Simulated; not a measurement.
Single points with PBE, PAW, spin-restricted, at the geometries given.

Task: Which of them gave these results: gap on the mesh 3.53 eV, pressure 2.3 GPa, largest force 0.00 eV/Å, largest positive Bader charge +1.48 e?
A.
ZnF2 (420 eV, 6×6×8 mesh on the cell that ran, as a rule the primitive one, fermi-dirac 0.1 eV)
```cif
data_structure
_symmetry_space_group_name_H-M 'P4_2/mnm'
_symmetry_Int_Tables_number 136
_cell_length_a 4.7522
_cell_length_b 4.7522
_cell_length_c 3.1658
_cell_angle_alpha 90.000
_cell_angle_beta 90.000
_cell_angle_gamma 90.000
_cell_volume 71.49
loop_
_atom_site_label
_atom_site_type_symbol
_atom_site_symmetry_multiplicity
_atom_site_Wyckoff_symbol
_atom_site_fract_x
_atom_site_fract_y
_atom_site_fract_z
_atom_site_occupancy
Zn1 Zn 2 a 0.00000 0.00000 0.00000 1
F1 F 4 f 0.30350 0.30350 0.00000 1
```
B.
SrZrO3 (420 eV, 6×6×6 mesh on the cell that ran, as a rule the primitive one, fermi-dirac 0.0885 eV)
```
Sr Zr O
1.0
     4.06865    0.00000    0.00000
     0.00000    4.06865    0.00000
     0.00000    0.00000    4.06865
Sr Zr O
1 1 3
Direct
  0.00000 0.00000 0.00000
  0.50000 0.50000 0.50000
  0.50000 0.50000 0.00000
  0.00000 0.50000 0.50000
  0.50000 0.00000 0.50000
```
C.
YSi2 (420 eV, 9×9×5 mesh on the cell that ran, as a rule the primitive one, fermi-dirac 0.1 eV)
```cif
data_structure
_symmetry_space_group_name_H-M 'P6_3/mmc'
_symmetry_Int_Tables_number 194
_cell_length_a 4.5078
_cell_length_b 4.5078
_cell_length_c 7.2860
_cell_angle_alpha 90.000
_cell_angle_beta 90.000
_cell_angle_gamma 120.000
_cell_volume 128.22
loop_
_atom_site_label
_atom_site_type_symbol
_atom_site_symmetry_multiplicity
_atom_site_Wyckoff_symbol
_atom_site_fract_x
_atom_site_fract_y
_atom_site_fract_z
_atom_site_occupancy
Y1 Y 2 b 0.00000 0.00000 0.75000 1
Si1 Si 4 f 0.33333 0.66667 0.54106 1
```

Result: A. The others gave SrZrO3: gap 3.49 eV, 13.6 GPa; YSi2: no gap, -6.1 GPa.

Origins: SrZrO3, a database entry at a rescaled volume; YSi2, a known structure type with other elements, at an estimated volume; ZnF2, a database entry at a rescaled volume. Caveats for one or more cells: atoms or cell far from equilibrium.

Cost: 3 timed runs behind this (inputs of 5 to 6 atoms) needed 36 to 47 s of wall time each, on one thread (processor not recorded). The program was a development build.
